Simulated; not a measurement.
# CrB2 (P6/mmm): a series of runs, part 2 of 2

### Step 5. Single point, PBE, collinear spin, ferromagnetic start

File input.yaml:

```yaml
crystal:
  lattice:
    - [2.97, 0.0, 0.0]
    - [-1.485, 2.5720954492, 0.0]
    - [0.0, 0.0, 3.07]
  atoms:
    - { symbol: Cr, position: [0.0, 0.0, 0.0], spin: 3.0 }
    - { symbol: B, position: [0.6666666667, 0.3333333333, 0.5] }
    - { symbol: B, position: [0.3333333333, 0.6666666667, 0.5] }
hamiltonian:
  xc: pbe
  pseudopotentials: { kind: paw }
magnetization:
  spin_polarized: true
  initial_magnetization: 3.0
  spin_locking: { lock_magnetization: hard }
kpoints:
  mp_grid: { grid: [9, 9, 7] }
scf:
  occupations: { method: fermi_dirac, width: 0.05 }
  lower_state_search: "off"
output:
  forces: true
  stress: true
  eigenvalues: true
  write_density: true
  write_potential: true
  elf: true
  volumetric_format: npy
```

Potentials or basis: built-in PAW.

Started as:

```
$ dft run input.yaml --threads 2 --pin off --max-ram 5632MiB --backend cpu --events-out ev --progress --plain --runs-dir out
```

Standard output:

```text
Warning: output.stress: scf.convergence.dr2_threshold = 1e-7 eV (the SCF's general default) is looser than the 3e-10 eV advised for a printed stress (1e-10 eV for each atom of the cell: 3). What an SCF threshold leaves in a stress goes as its square root, and in the free energy as the threshold itself, and one threshold admits the most on a small cell: of the crystals measured, under no hybrid functional and no lock of the moments, on runs that ended without the residual-converged pass, on stresses that held no estimate of that error, the worst erred by over 100 MPa in a component at 1e-7 eV an atom and by under 5 at 1e-10. Set scf.convergence.dr2_threshold to 3e-10 eV or tighter. The threshold is an SCF's pass mark: one that does not reach it within its budget of iterations ends unconverged, or closes short of it on a stop that the run arms, and scf.convergence.dr2_threshold's page says what that costs each kind of run
Warning: RAYON_NUM_THREADS=2 ignored (pool sized by the plan → 2); use --threads N
Engine: dft, aarch64-unknown-linux-gnu
Pseudopotentials: kind: paw
Pseudopotential: Cr, paw, valence charge 14, recommended cutoff 420 eV (normal), Cr.paw
Pseudopotential: B, paw, valence charge 3, recommended cutoff 420 eV (normal), B.paw
Functional definition: PBE
  parameter kappa = 0.804
  parameter beta = 0.06672455060314922
  exchange = pbe_x(kappa = kappa, mu = beta*pi^2/3)
  correlation = pbe_c(beta = beta)
Crystal: 3 atoms, lattice volume = 23.452 Å³
Basis set: ecut = 420 eV, 443 PW (Γ), exchange–correlation on 40×40×48 points (8 copies of the dense FFT grid, shifted against one another)
Bands: 16, of which v1, the nominal top of the filled ones, is band 10 counted from 1 (9 counted from 0)
Symmetry: 24 space group operations
Space group: P6/mmm (ITA 191), of the structure as read, at distance tolerance 2.9e-5 Å
Magnetic group: BNS 191.233 (UNI 1463), of the structure as read, at distance tolerance 2.9e-5 Å
k-points: 48 of 567
Non-local potential: Cr, projectors of the file, l = 0: 3, l = 1: 2, l = 2: 3, l = 3: 1
Non-local potential: B, projectors of the file, l = 0: 2, l = 1: 2, l = 2: 1
PAW form: soft (Blöchl's): semilocal exchange-correlation on the pseudo side does not see the compensation charge
PAW one-centre angular grid: Cr, 590 points (default); XC on 64 Gauss nodes
PAW one-centre angular grid: B, 110 points (default); XC on 64 Gauss nodes
Initial density: superposition of atomic densities (chi_scale 0.1, normalization cell)
Starting moments: Σ|m| = 3 μB on 1 of 3 sites
Initial wavefunctions: pseudopotential atomic-orbital guess
Functional: x = pbe(κ = 0.804, μ = 0.2195149727645171), c = pbe(β = 0.06672455060314922)
SCF iter   1: F=—  HF=-3694.339722 eV  |F-HF|=—  |Δ(HF+E_count)|=         —  Δρ=1.97e-1 (↑1.97e-1 ↓7.93e-2)  dr2=2.27e1  dr2_m=1.08e0  M=3.000 μB ∫|m|=3.000 μB  β_m=0.30  ethr=3.10e-3  ⟨swp⟩=4.2  Hψ=6652  notcnv=0
[... 12 lines left out ...]
SCF 1 converged in 11 iterations: F = -3689.781308 eV  dr2 = 4.73e-10
SCF converged after 11 iterations
Stability checked in part: among states of this total moment the steps that led to this state did not find it unstable. No probe was made; neither looks for a lower state of another moment (fixed_total_moment; see scf.lower_state_search)
an eigenvalue changed by more than its tolerance at an iteration that met the thresholds in force, so the SCF went on 1 time: the last check found none over its tolerance
Magnetization: 3.0000 μB (11.5000 up, 8.5000 down)
Absolute magnetization: 3.0115 μB (∫|ρ↑−ρ↓|, with the PAW one-centre terms)
Spin contamination: 0.0331 ħ² per cell (⟨S²⟩ above its minimum at these occupations)
Per-site moments (μB) at R_I (Å): [(2.5442743940531827, 0.9493349419585858), (0.018754820834144866, 0.7073262485354702), (0.018754820834144863, 0.7073262485354702)]
Free energy (F): -3689.781308 eV
Harris-Foulkes:  -3689.781308 eV  (|F-HF|=3.98e-10)
Internal energy: -3689.771075 eV  (E = F + TS)
E sigma→0 (E₀):  -3689.776192 eV
Entropy (-TS):   -0.010233 eV (-3.411 meV/atom)
Fermi energy:    16.017687 (↑ 17.227383, ↓ 14.807990) eV
--- Per-component energies (eV) ---
  E_band       = -133.201960
  E_kinetic    = 447.907556
  E_local      = -1472.400045  (includes V_loc(G=0)·N_el)
  E_nonlocal   = 105.732424
  E_hartree    = 646.024262
  E_xc         = -206.038896
  E_vxc        = -257.232426  (∫ρ·V_xc dr)
  E_paw        = -1355.643049  (= ΣΔE_a)
  E_vpaw       = -249.259428  (= ΣTr[D̂ρ^β])
  E_aug_tail   = 0.000404  (compensation charges beyond the density's cutoff)
  E_ewald      = -1855.353730
  E_smearing   = -0.010233  (= −TS)
  E_closure    = 0.000000  (closes the sum)
  Σ components = -3689.781308   (vs F -3689.781308, Δ=0.00e0)
--- Forces (eV/Å), atoms counted from 1 ---
  atom   1  Cr    -0.00000000     0.00000000     0.00000000
  atom   2  B      0.00000000    -0.00000000     0.00000000
  atom   3  B      0.00000000     0.00000000    -0.00000000
  max |Σ_I F_I| component: 7.40e-17 eV/Å
--- Stress (GPa, compression-positive) ---
       18.817249       0.000000      -0.000000
        0.000000      18.817249      -0.000000
       -0.000000      -0.000000      19.818087
  P = ⅓ Tr σ = 19.1509 GPa (191.509 kbar)
--- Band table (eV; the first three rows and the last of 96) ---
  k-point 0 ↑: bands = ["-56.3657", "-27.8554", "-27.6265", "-27.6265", "1.6650", "12.4382", "12.4864", "12.4864", "13.6555", "15.7461", "15.7461", "18.4671", "18.4671", "21.6599", "21.6599", "23.6717"]
  k-point 1 ↑: bands = ["-56.3644", "-27.8736", "-27.6249", "-27.6249", "1.9466", "11.2030", "12.7051", "12.7051", "14.2812", "15.3682", "15.3682", "18.0820", "18.0820", "22.3996", "22.3996", "23.5352"]
  k-point 2 ↑: bands = ["-56.3614", "-27.9144", "-27.6214", "-27.6214", "2.7234", "9.2283", "13.3350", "13.3350", "14.6994", "14.6994", "14.9841", "17.0907", "17.0907", "23.2623", "24.0339", "24.0339"]
  k-point 47 ↓: bands = ["-53.4716", "-25.1862", "-24.8876", "-24.8876", "7.5909", "7.5909", "9.8891", "12.7831", "12.7831", "19.0933", "19.9950", "19.9950", "20.7326", "20.7326", "22.8439", "28.3261"]
```

rho_z.tsv:

```text
# z_ang	rho[e/angstrom^3]	rho_spin[e/angstrom^3]
# format = dft-planar-average/11
# lattice	2.970000000	0.000000000	0.000000000
# lattice	-1.485000000	2.572095449	0.000000000
# lattice	0.000000000	0.000000000	3.070000000
# sites	3
# site	24	0.000000000	0.000000000	0.000000000
# site	5	1.485000000	0.857365150	1.535000000
# site	5	0.000000000	1.714730299	1.535000000
0.000000	2.053622e0	4.484267e-1
0.127917	1.901453e0	4.039808e-1
0.255833	1.524165e0	3.021250e-1
0.383750	1.092555e0	2.010892e-1
0.511667	7.486130e-1	1.318292e-1
0.639583	5.443613e-1	8.890079e-2
[... 16 lines left out ...]
2.814167	1.524165e0	3.021250e-1
2.942083	1.901453e0	4.039808e-1
```

It took 1.9 s on 2 threads of Arm Neoverse V2, shared host; peak memory 0.29 GiB.

What came out:

```yaml
Free_energy: -3689.7813 eV
Pressure: 19.2 GPa
Net_moment: 3.00 μB per cell
Absolute_moment: 3.01 μB per cell
Site_moments: Cr +2.54; B +0.02 μB
```

Caveat: the total moment is fixed, so each spin has its own Fermi level; a cell with one magnetic atom can't hold antiferromagnetic order, which such compounds often take; the thresholds are loose for stress.

### Step 6. Single point, PBE, collinear spin, ferromagnetic start

input.yaml: that of step 5 with these lines changed.

```diff
@@ -6,3 +6,3 @@
   atoms:
-    - { symbol: Cr, position: [0.0, 0.0, 0.0], spin: 3.0 }
+    - { symbol: Cr, position: [0.0, 0.0, 0.0], spin: 3.8 }
     - { symbol: B, position: [0.6666666667, 0.3333333333, 0.5] }
@@ -14,3 +14,3 @@
   spin_polarized: true
-  initial_magnetization: 3.0
+  initial_magnetization: 3.8
   spin_locking: { lock_magnetization: hard }
@@ -25,5 +25 @@
   eigenvalues: true
-  write_density: true
-  write_potential: true
-  elf: true
-  volumetric_format: npy
```

Potentials or basis: built-in PAW.

Started as:

```
$ dft run input.yaml --threads 2 --pin off --max-ram 5632MiB --backend cpu --events-out ev --progress --plain --runs-dir out
```

Standard output:

```text
Warning: output.stress: scf.convergence.dr2_threshold = 1e-7 eV (the SCF's general default) is looser than the 3e-10 eV advised for a printed stress (1e-10 eV for each atom of the cell: 3). What an SCF threshold leaves in a stress goes as its square root, and in the free energy as the threshold itself, and one threshold admits the most on a small cell: of the crystals measured, under no hybrid functional and no lock of the moments, on runs that ended without the residual-converged pass, on stresses that held no estimate of that error, the worst erred by over 100 MPa in a component at 1e-7 eV an atom and by under 5 at 1e-10. Set scf.convergence.dr2_threshold to 3e-10 eV or tighter. The threshold is an SCF's pass mark: one that does not reach it within its budget of iterations ends unconverged, or closes short of it on a stop that the run arms, and scf.convergence.dr2_threshold's page says what that costs each kind of run
Warning: RAYON_NUM_THREADS=2 ignored (pool sized by the plan → 2); use --threads N
Engine: dft, aarch64-unknown-linux-gnu
Pseudopotentials: kind: paw
Pseudopotential: Cr, paw, valence charge 14, recommended cutoff 420 eV (normal), Cr.paw
Pseudopotential: B, paw, valence charge 3, recommended cutoff 420 eV (normal), B.paw
Functional definition: PBE
  parameter kappa = 0.804
  parameter beta = 0.06672455060314922
  exchange = pbe_x(kappa = kappa, mu = beta*pi^2/3)
  correlation = pbe_c(beta = beta)
Crystal: 3 atoms, lattice volume = 23.452 Å³
Basis set: ecut = 420 eV, 443 PW (Γ), exchange–correlation on 40×40×48 points (8 copies of the dense FFT grid, shifted against one another)
Bands: 16, of which v1, the nominal top of the filled ones, is band 10 counted from 1 (9 counted from 0)
Symmetry: 24 space group operations
Space group: P6/mmm (ITA 191), of the structure as read, at distance tolerance 2.9e-5 Å
Magnetic group: BNS 191.233 (UNI 1463), of the structure as read, at distance tolerance 2.9e-5 Å
k-points: 48 of 567
Non-local potential: Cr, projectors of the file, l = 0: 3, l = 1: 2, l = 2: 3, l = 3: 1
Non-local potential: B, projectors of the file, l = 0: 2, l = 1: 2, l = 2: 1
PAW form: soft (Blöchl's): semilocal exchange-correlation on the pseudo side does not see the compensation charge
PAW one-centre angular grid: Cr, 590 points (default); XC on 64 Gauss nodes
PAW one-centre angular grid: B, 110 points (default); XC on 64 Gauss nodes
Initial density: superposition of atomic densities (chi_scale 0.1, normalization cell)
Starting moments: Σ|m| = 3.8 μB on 1 of 3 sites
Initial wavefunctions: pseudopotential atomic-orbital guess
Functional: x = pbe(κ = 0.804, μ = 0.2195149727645171), c = pbe(β = 0.06672455060314922)
[... 9 lines left out ...]
SCF iter   9: F=-3688.575078 eV  HF=-3688.575078 eV  |F-HF|=2.43e-8  |Δ(HF+E_count)|=   2.15e-7  Δρ=1.40e-5 (↑6.82e-6 ↓1.40e-5)  dr2=3.99e-8  dr2_m=1.57e-8  M=3.800 μB ∫|m|=3.800 μB  ethr=5.00e-10  ⟨swp⟩=2.1  Hψ=4921  notcnv=0
SCF 1 converged in 9 iterations: F = -3688.575078 eV  dr2 = 3.99e-8
SCF converged after 9 iterations
Stability checked in part: among states of this total moment the steps that led to this state did not find it unstable. No probe was made; neither looks for a lower state of another moment (fixed_total_moment; see scf.lower_state_search)
Magnetization: 3.8000 μB (11.9000 up, 8.1000 down)
Absolute magnetization: 3.8000 μB (∫|ρ↑−ρ↓|, with the PAW one-centre terms)
Spin contamination: 0.0216 ħ² per cell (⟨S²⟩ above its minimum at these occupations)
Per-site moments (μB) at R_I (Å): [(2.9483083864512154, 0.9493349419585858), (0.08403237133205385, 0.7073262485354702), (0.08403237133205382, 0.7073262485354702)]
Free energy (F): -3688.575078 eV
Harris-Foulkes:  -3688.575078 eV  (|F-HF|=2.43e-8)
Internal energy: -3688.561851 eV  (E = F + TS)
E sigma→0 (E₀):  -3688.568464 eV
Entropy (-TS):   -0.013226 eV (-4.409 meV/atom)
Fermi energy:    15.891646 (↑ 17.715152, ↓ 14.068140) eV
--- Per-component energies (eV) ---
  E_band       = -127.886722
  E_kinetic    = 450.208021
  E_local      = -1479.211204  (includes V_loc(G=0)·N_el)
  E_nonlocal   = 108.378478
  E_hartree    = 650.844686
  E_xc         = -206.218445
  E_vxc        = -257.461393  (∫ρ·V_xc dr)
  E_paw        = -1357.210065  (= ΣΔE_a)
  E_vpaw       = -251.481624  (= ΣTr[D̂ρ^β])
  E_aug_tail   = 0.000409  (compensation charges beyond the density's cutoff)
  E_ewald      = -1855.353730
  E_smearing   = -0.013226  (= −TS)
  E_closure    = 0.000000  (closes the sum)
  Σ components = -3688.575078   (vs F -3688.575078, Δ=0.00e0)
--- Forces (eV/Å), atoms counted from 1 ---
  atom   1  Cr    -0.00000000     0.00000000     0.00000000
  atom   2  B     -0.00000000    -0.00000000     0.00000000
  atom   3  B     -0.00000000     0.00000000    -0.00000000
  max |Σ_I F_I| component: 1.67e-16 eV/Å
--- Stress (GPa, compression-positive) ---
       31.836487      -0.000000      -0.000000
       -0.000000      31.836487       0.000000
       -0.000000       0.000000      45.458782
  P = ⅓ Tr σ = 36.3773 GPa (363.773 kbar)
--- Band table (eV; the first three rows and the last of 96) ---
  k-point 0 ↑: bands = ["-56.1714", "-27.6184", "-27.4884", "-27.4884", "1.5879", "12.4556", "12.4556", "12.4909", "13.5540", "15.8355", "15.8355", "18.5058", "18.5058", "21.6461", "21.6461", "23.4989"]
  k-point 1 ↑: bands = ["-56.1700", "-27.6370", "-27.4868", "-27.4868", "1.8715", "11.1309", "12.6768", "12.6768", "14.3305", "15.4473", "15.4473", "18.1120", "18.1120", "22.3992", "22.3992", "23.3609"]
  k-point 2 ↑: bands = ["-56.1670", "-27.6787", "-27.4832", "-27.4832", "2.6565", "9.1010", "13.3148", "13.3148", "14.7653", "14.7653", "15.1273", "17.0998", "17.0998", "23.0851", "24.0573", "24.0573"]
  k-point 47 ↓: bands = ["-52.8375", "-24.5233", "-24.3133", "-24.3133", "7.8124", "7.8124", "10.1152", "12.9724", "12.9724", "19.6033", "20.5315", "20.5315", "21.2172", "21.2172", "23.0632", "28.5213"]
```

Run time: 1.3 s. Hardware: 2 threads of Arm Neoverse V2, shared host; peak memory 0.28 GiB.

Results:

| Quantity | Value |
| --- | --- |
| Free energy | -3688.5751 eV |
| Pressure | 36.4 GPa |
| Net moment | 3.80 μB per cell |
| Absolute moment | 3.80 μB per cell |
| Site moments | Cr +2.95; B +0.08 μB |

Caveat: the pressure on the cell as given is tens of GPa; the total moment is fixed, so each spin has its own Fermi level; a cell with one magnetic atom can't hold antiferromagnetic order, which such compounds often take; the thresholds are loose for stress.

### Step 7. Overview

| fixed moment (μB) | pressure (GPa) | moment (μB) |
| --- | --- | --- |
| 0.8 | -6.5 | 0.80 |
| 1.5 | -2.4 | 1.50 |
| 2.2 | 5.4 | 2.20 |
| 3.0 | 19.2 | 3.00 |
| 3.8 | 36.4 | 3.80 |

Alike in all rows: task single point; level PBE; potentials or basis built-in PAW; spin collinear, ferromagnetic start; cell as given; k mesh 9 × 9 × 7; cutoff (eV) 420; smearing fermi-dirac 0.05 eV.

Caveats: the total moment is fixed, so each spin has its own Fermi level; a cell with one magnetic atom can't hold antiferromagnetic order, which such compounds often take; the thresholds are loose for stress; the pressure on the cell as given is tens of GPa (some runs).

Absolute energies hang on the potentials; compare differences alone.
